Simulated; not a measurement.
The following input was run with an electronic-structure code.

```yaml
crystal:
  lattice:
    - [3.5460293186, 0.0, 0.0]
    - [0.0, 3.5460293186, 0.0]
    - [0.0, 0.0, 8.0326653695]
  atoms:
    - { symbol: Nb, position: [0.5, 0.0, 0.2538028351] }
    - { symbol: Nb, position: [0.0, 0.5, 0.7461971649] }
    - { symbol: Si, position: [0.0, 0.0, 0.0] }
    - { symbol: Si, position: [0.5, 0.5, 0.0] }
    - { symbol: As, position: [0.5, 0.0, 0.6117570451] }
    - { symbol: As, position: [0.0, 0.5, 0.3882429549] }
basis:
  ecutwfc: 420
kpoints:
  mp_grid: { grid: [10, 10, 6] }
hamiltonian:
  xc: pbe
scf:
  occupations: { method: gaussian, width: 0.1 }
output:
  forces: true
  stress: true
  eigenvalues: true
relax:
  adjacent_minimum: "off"
  f_tol: 0.01
  max_steps: 30
  cell: { stress_tol: 0.1, fix: [volume] }
```

Command:
```bash
dft run input.yaml --threads 1 --pin off --max-ram 2560MiB --backend cpu --events-out ev --progress --plain --runs-dir out
```

All numbers below come from DFT PBE, scalar-relativistic, plane waves, PAW.

Part of what the program printed, abridged:

```
Pseudopotentials: kind: paw
Pseudopotential: Nb, paw, valence charge 13, recommended cutoff 420 eV (normal)
Pseudopotential: Si, paw, valence charge 4, recommended cutoff 420 eV (normal)
Pseudopotential: As, paw, valence charge 15, recommended cutoff 420 eV (normal)
Functional definition: PBE
Crystal: 6 atoms, lattice volume = 101.005 Å³
Basis set: ecut = 420 eV, 1959 PW (Γ), exchange–correlation on 48×48×108 points (8 copies of the dense FFT grid, shifted against one another)
Bands: 39, of which v1, the nominal top of the filled ones, is band 32 counted from 1 (31 counted from 0)
Symmetry: 16 space group operations
Space group: P4/nmm (ITA 129), of the structure as read, at distance tolerance 4.7e-5 Å
k-points: 84 of 600
Initial density: superposition of atomic densities (neutral atoms: chi_scale 0, normalization atom), corrected by the library's trained network
Initial wavefunctions: pseudopotential atomic-orbital guess
Functional: x = pbe(κ = 0.804, μ = 0.21951497), c = pbe(β = 0.06672455)
SCF iter   1: F=—  HF=-20092.034740 eV  |F-HF|=—  |Δ(HF+E_count)|=         —  Δρ=4.04e-3  dr2=8.65e-3  ethr=1.77e-3  ⟨swp⟩=6.1  Hψ=13492  notcnv=0
SCF iter   2: F=—  HF=-20092.038320 eV  |F-HF|=—  |Δ(HF+E_count)|=   3.58e-3  Δρ=2.29e-3  dr2=2.17e-3  ethr=1.35e-5  ⟨swp⟩=1.4  Hψ=3988  notcnv=0
SCF iter   3: F=—  HF=-20092.040488 eV  |F-HF|=—  |Δ(HF+E_count)|=   2.17e-3  Δρ=2.95e-4  dr2=9.97e-5  ethr=3.39e-6  ⟨swp⟩=2.0  Hψ=4329  notcnv=0
SCF iter   4: F=—  HF=-20092.040635 eV  |F-HF|=—  |Δ(HF+E_count)|=   1.46e-4  Δρ=7.37e-5  dr2=2.16e-5  ethr=1.56e-7  ⟨swp⟩=2.8  Hψ=5725  notcnv=0
SCF iter   5: F=—  HF=-20092.040635 eV  |F-HF|=—  |Δ(HF+E_count)|=   2.96e-7  Δρ=3.19e-5  dr2=8.55e-6  ethr=3.38e-8  ⟨swp⟩=2.0  Hψ=4270  notcnv=0
SCF iter   6: F=—  HF=-20092.040633 eV  |F-HF|=—  |Δ(HF+E_count)|=   1.74e-6  Δρ=1.41e-5  dr2=1.54e-6  ethr=1.34e-8  ⟨swp⟩=2.0  Hψ=5145  notcnv=0
SCF iter   7: F=-20092.040633 eV  HF=-20092.040633 eV  |F-HF|=1.18e-8  |Δ(HF+E_count)|=   1.71e-7  Δρ=3.46e-6  dr2=2.04e-8  ethr=1.56e-10  ⟨swp⟩=7.2  Hψ=13558  notcnv=0
SCF 1 converged in 7 iterations: F = -20092.040633 eV  dr2 = 2.04e-8
relax step   1: F+E_penalty+E_count = -20092.04063293 eV  Δ(F+E_penalty+E_count) = +0.000e0 eV  max|allowed force component| = 7.140e-2 eV/Å  Δτ_max = 0.0000 Å  P = -4.305 GPa  Ω = 101.005 Å³  fix = [volume]  reactions: volume -4.305 GPa (7 SCF iters, dr2 threshold 1.00e-7 eV, accepted)
Basis set: ecut = 420 eV, 1967 PW (Γ), exchange–correlation on 48×48×108 points (8 copies of the dense FFT grid, shifted against one another)
Initial density: handed on by an earlier stage of this run
Initial wavefunctions: those handed on with the density
SCF iter   1: F=—  HF=-20092.040326 eV  |F-HF|=—  |Δ(HF+E_count)|=         —  Δρ=1.47e-3  dr2=3.23e-3  ethr=5.20e-6  ⟨swp⟩=2.0  Hψ=12753  notcnv=0
SCF iter   2: F=—  HF=-20092.040077 eV  |F-HF|=—  |Δ(HF+E_count)|=   2.49e-4  Δρ=8.90e-4  dr2=1.48e-3  ethr=5.04e-6  ⟨swp⟩=1.0  Hψ=3276  notcnv=0
SCF iter   3: F=—  HF=-20092.039906 eV  |F-HF|=—  |Δ(HF+E_count)|=   1.71e-4  Δρ=1.10e-4  dr2=5.00e-5  ethr=2.31e-6  ⟨swp⟩=2.1  Hψ=4051  notcnv=0
SCF iter   4: F=—  HF=-20092.040003 eV  |F-HF|=—  |Δ(HF+E_count)|=   9.70e-5  Δρ=4.53e-5  dr2=4.79e-6  ethr=7.82e-8  ⟨swp⟩=2.0  Hψ=5777  notcnv=0
SCF iter   5: F=—  HF=-20092.040000 eV  |F-HF|=—  |Δ(HF+E_count)|=   2.44e-6  Δρ=1.63e-5  dr2=7.19e-7  ethr=7.49e-9  ⟨swp⟩=2.0  Hψ=5777  notcnv=0
SCF iter   6: F=-20092.040000 eV  HF=-20092.040000 eV  |F-HF|=1.66e-8  |Δ(HF+E_count)|=   2.50e-9  Δρ=5.86e-6  dr2=4.55e-8  ethr=4.98e-10  ⟨swp⟩=5.6  Hψ=12330  notcnv=0
SCF 2 converged in 6 iterations: F = -20092.040000 eV  dr2 = 4.55e-8
relax step   2: F+E_penalty+E_count = -20092.04000031 eV  Δ(F+E_penalty+E_count) = +6.326e-4 eV  max|allowed force component| = 8.122e-2 eV/Å  Δτ_max = 0.0233 Å  P = -4.035 GPa  Ω = 101.005 Å³  energy of the carried Pulay correction = +1.138e-17 eV  fix = [volume]  (6 SCF iters, dr2 threshold 3.19e-7 eV, rejected (line search))
SCF iter   1: F=—  HF=-20092.041677 eV  |F-HF|=—  |Δ(HF+E_count)|=         —  Δρ=7.90e-4  dr2=8.16e-4  ethr=1.25e-6  ⟨swp⟩=2.0  Hψ=13989  notcnv=0
SCF iter   2: F=—  HF=-20092.041604 eV  |F-HF|=—  |Δ(HF+E_count)|=   7.31e-5  Δρ=4.73e-4  dr2=3.53e-4  ethr=1.25e-6  ⟨swp⟩=1.0  Hψ=3276  notcnv=0
SCF iter   3: F=—  HF=-20092.041558 eV  |F-HF|=—  |Δ(HF+E_count)|=   4.61e-5  Δρ=5.53e-5  dr2=1.64e-5  ethr=5.51e-7  ⟨swp⟩=2.3  Hψ=4538  notcnv=0
SCF iter   4: F=—  HF=-20092.041664 eV  |F-HF|=—  |Δ(HF+E_count)|=   1.06e-4  Δρ=2.45e-5  dr2=1.18e-6  ethr=2.57e-8  ⟨swp⟩=2.0  Hψ=5793  notcnv=0
SCF iter   5: F=—  HF=-20092.041664 eV  |F-HF|=—  |Δ(HF+E_count)|=   9.20e-8  Δρ=1.24e-5  dr2=2.08e-7  ethr=1.84e-9  ⟨swp⟩=2.0  Hψ=5777  notcnv=0
SCF iter   6: F=—  HF=-20092.041664 eV  |F-HF|=—  |Δ(HF+E_count)|=   1.89e-8  Δρ=2.84e-6  dr2=2.19e-8  ethr=3.25e-10  ⟨swp⟩=2.1  Hψ=4391  notcnv=0
SCF iter   7: F=—  HF=-20092.041664 eV  |F-HF|=—  |Δ(HF+E_count)|=   3.95e-9  Δρ=6.95e-7  dr2=5.62e-10  ethr=3.42e-11  ⟨swp⟩=2.6  Hψ=5254  notcnv=0
SCF iter   8: F=-20092.041664 eV  HF=-20092.041664 eV  |F-HF|=0.00e0  |Δ(HF+E_count)|=  1.96e-10  Δρ=1.71e-7  dr2=4.19e-11  ethr=1.00e-12  ⟨swp⟩=4.0  Hψ=10162  notcnv=0
SCF 3 converged in 8 iterations: F = -20092.041664 eV  dr2 = 4.19e-11
relax step   3: F+E_penalty+E_count = -20092.04166422 eV  Δ(F+E_penalty+E_count) = -1.031e-3 eV  max|allowed force component| = 2.812e-3 eV/Å  Δτ_max = 0.0103 Å  P = -4.188 GPa  Ω = 101.005 Å³  energy of the carried Pulay correction = -2.845e-18 eV  fix = [volume]  reactions: volume -4.188 GPa (8 SCF iters, accepted)
Initial wavefunctions: pseudopotential atomic-orbital guess (no wavefunctions were taken with the density)
SCF iter   1: F=—  HF=-20092.041556 eV  |F-HF|=—  |Δ(HF+E_count)|=         —  Δρ=2.07e-6  dr2=9.69e-9  ethr=5.46e-7  ⟨swp⟩=2.5  Hψ=20469  notcnv=0
SCF iter   2: F=—  HF=-20092.041664 eV  |F-HF|=—  |Δ(HF+E_count)|=   1.09e-4  Δρ=9.27e-7  dr2=1.20e-9  ethr=1.51e-11  ⟨swp⟩=3.0  Hψ=7066  notcnv=0
SCF iter   3: F=—  HF=-20092.041664 eV  |F-HF|=—  |Δ(HF+E_count)|=  1.46e-11  Δρ=6.34e-7  dr2=5.86e-10  ethr=1.87e-12  ⟨swp⟩=1.0  Hψ=3276  notcnv=0
SCF iter   4: F=-20092.041664 eV  HF=-20092.041664 eV  |F-HF|=5.82e-11  |Δ(HF+E_count)|=  7.28e-12  Δρ=2.08e-7  dr2=8.19e-11  ethr=1.00e-12  ⟨swp⟩=1.9  Hψ=3523  notcnv=0
SCF iter   5: F=-20092.041664 eV  HF=-20092.041664 eV  |F-HF|=1.09e-11  |Δ(HF+E_count)|=  3.64e-12  Δρ=5.48e-8  dr2=7.85e-12  ethr=1.00e-12  ⟨swp⟩=1.0  Hψ=3276  notcnv=0
SCF iter   6: F=-20092.041664 eV  HF=-20092.041664 eV  |F-HF|=0.00e0  |Δ(HF+E_count)|=  3.64e-12  Δρ=3.73e-8  dr2=3.27e-12  ethr=1.00e-12  ⟨swp⟩=1.0  Hψ=3276  notcnv=0
SCF iter   7: F=-20092.041664 eV  HF=-20092.041664 eV  |F-HF|=7.28e-12  |Δ(HF+E_count)|=    0.00e0  Δρ=2.05e-8  dr2=1.03e-12  ethr=1.00e-12  ⟨swp⟩=1.0  Hψ=3276  notcnv=0
SCF iter   8: F=-20092.041664 eV  HF=-20092.041664 eV  |F-HF|=0.00e0  |Δ(HF+E_count)|=    0.00e0  Δρ=1.15e-8  dr2=2.91e-13  ethr=1.00e-12  ⟨swp⟩=1.0  Hψ=6888  notcnv=0
SCF 4 converged in 8 iterations: F = -20092.041664 eV  dr2 = 2.91e-13
SCF converged after 8 iterations
Free energy (F): -20092.041664 eV
Harris-Foulkes:  -20092.041664 eV  (|F-HF|=0.00e0)
Internal energy: -20092.035031 eV  (E = F + TS)
E sigma→0 (E₀):  -20092.038348 eV
Entropy (-TS):   -0.006634 eV (-1.106 meV/atom)
Fermi energy:    14.296342 eV
--- Per-component energies (eV) ---
  E_band       = -534.757776
  E_kinetic    = 1077.478416
  E_local      = -5798.087803  (includes V_loc(G=0)·N_el)
  E_nonlocal   = -1050.984780
  E_hartree    = 2837.624627
  E_xc         = -622.387007
  E_vxc        = -681.647282  (∫ρ·V_xc dr)
  E_paw        = -10843.308899  (= ΣΔE_a)
  E_vpaw       = 243.234342  (= ΣTr[D̂ρ^β])
  E_aug_tail   = 0.000047  (compensation charges beyond the density's cutoff)
  E_ewald      = -5692.369630
  E_smearing   = -0.006634  (= −TS)
--- Forces (eV/Å), atoms counted from 1 ---
  atom   1  Nb     0.00000000     0.00000000     0.00280689
  atom   2  Nb     0.00000000     0.00000000    -0.00280689
  atom   3  Si     0.00000000     0.00000000     0.00000000
  atom   4  Si     0.00000000     0.00000000     0.00000000
  atom   5  As     0.00000000     0.00000000    -0.00043693
  atom   6  As     0.00000000     0.00000000     0.00043693
--- Stress (GPa, compression-positive) ---
       -4.184360       0.000000       0.000000
        0.000000      -4.184360       0.000000
        0.000000       0.000000      -4.196109
  P = ⅓ Tr σ = -4.1883 GPa (-41.883 kbar)
--- Band table (eV; the first three rows and the last of 84) ---
  k-point 0: bands = ["-40.8818", "-40.8812", "-21.4428", "-21.4407", "-21.4401", "-21.4401", "-21.4323", "-21.4304", "-21.4272", "-21.4268", "-21.4268", "-21.4235", "-16.9918", "-16.9612", "-16.9425", "-16.9425", "-16.9391", "-16.9391", "0.8842", "2.6446", "3.5435", "9.4747", "9.9008", "10.7417", "10.9654", "10.9654", "11.7276", "12.3908", "12.3908", "13.4083", "13.7376", "13.7376", "15.0170", "15.0487", "15.2168", "15.4573", "16.2296", "16.2296", "18.0908"]
  k-point 1: bands = ["-40.8818", "-40.8813", "-21.4428", "-21.4407", "-21.4401", "-21.4401", "-21.4323", "-21.4304", "-21.4272", "-21.4268", "-21.4268", "-21.4235", "-16.9898", "-16.9633", "-16.9423", "-16.9423", "-16.9393", "-16.9393", "0.9328", "2.4356", "3.7419", "8.9920", "10.4808", "10.7585", "11.0017", "11.0017", "11.6923", "12.2411", "12.2411", "13.5137", "13.9468", "13.9468", "14.7144", "15.0581", "15.2065", "15.5380", "16.1164", "16.1164", "17.3077"]
  k-point 2: bands = ["-40.8817", "-40.8814", "-21.4428", "-21.4407", "-21.4401", "-21.4401", "-21.4323", "-21.4304", "-21.4272", "-21.4268", "-21.4268", "-21.4235", "-16.9844", "-16.9687", "-16.9418", "-16.9418", "-16.9398", "-16.9398", "1.0552", "2.1009", "4.0353", "8.5312", "10.7956", "11.0919", "11.0919", "11.2210", "11.6194", "11.9817", "11.9817", "13.5480", "14.3509", "14.3654", "14.3654", "15.0825", "15.1802", "15.7129", "15.8299", "15.8299", "16.4599"]
  k-point 83: bands = ["-40.8660", "-40.8660", "-21.4443", "-21.4443", "-21.4408", "-21.4408", "-21.4303", "-21.4303", "-21.4274", "-21.4274", "-21.4189", "-21.4189", "-17.0588", "-17.0588", "-17.0578", "-17.0578", "-16.9387", "-16.9387", "3.7182", "3.7182", "6.7694", "6.7694", "7.9499", "7.9499", "8.7908", "8.7908", "11.7231", "11.7231", "11.8274", "11.8274", "11.9096", "11.9096", "15.2422", "15.2422", "16.4090", "16.4090", "17.6634", "17.6634", "17.7770"]
--- Relaxed structure (3 steps of the walk, 2 accepted, 1 SCFs on fresh bases) ---
  F+E_penalty+E_count = -20092.04166433 eV   max|allowed force component| = 2.807e-3 eV/Å   (the final SCF, on the basis selected at the relaxed cell)
  cell:  # Å, volume = 101.0053 Å³
    - [3.54633109, 0.0, 0.0]
    - [0.0, 3.54633109, 0.0]
    - [0.0, 0.0, 8.03129835]
  atoms:
    - { symbol: Nb, position: [0.5, 0.0, 0.25313115] }
    - { symbol: Nb, position: [0.0, 0.5, 0.74686884] }
    - { symbol: Si, position: [0.0, 0.0, 0.0] }
    - { symbol: Si, position: [0.5, 0.5, 0.0] }
    - { symbol: As, position: [0.5, 0.0, 0.61303467] }
    - { symbol: As, position: [0.0, 0.5, 0.38696532] }
```

The relaxation met its thresholds.

The PBE fixed-volume relaxation behind this (6 atoms in its input) took 29 s on one thread (processor not recorded). The program was a development build.
